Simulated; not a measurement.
## Notes on ZnPd

```xyz
4
Lattice="4.0950 0.0000 0.0000 0.0000 4.0950 0.0000 0.0000 0.0000 3.3419" Properties=species:S:1:pos:R:3 pbc="T T T"
Zn    0.0000    2.0475    1.6710
Zn    2.0475    0.0000    1.6710
Pd    0.0000    0.0000    0.0000
Pd    2.0475    2.0475    0.0000
```

The numbers come from plane-wave PAW DFT: PBEsol, spin-orbit coupling, 420 eV, 7×7×8 Γ-centred k points, gaussian occupations (width 0.1278 eV). Nothing was relaxed.

The state carries no moments; the state need not be the lowest.

(1) What is the formation energy?

(2) Which element gives electrons and which takes them?

(3) What happens at the Fermi level?

(4) What does the stress say?

Origin: a database entry at a rescaled volume. Caveats: the SCF threshold is loose for a stress.

Results:

(1) -0.58 eV an atom against the elements' usual phases (free molecules for gases, crystals otherwise, with no correction for O₂ or N₂), so it is bound against them; other compounds may still compete. Relaxing would lower it.

(2) Bader charges in e: Zn +0.44, Pd -0.44. In the mean Zn gives up most and Pd takes most.

(3) It is a metal, with about 0.83 states/eV a cell as the mean within 0.25 eV of the Fermi level.

(4) The pressure is -3.6 GPa (compression positive), so with the atoms held at these fractions the cell would first shrink.

The run behind this (4 atoms in its input) took 2 min of wall time on 2 threads (processor not recorded). The program was a development build.
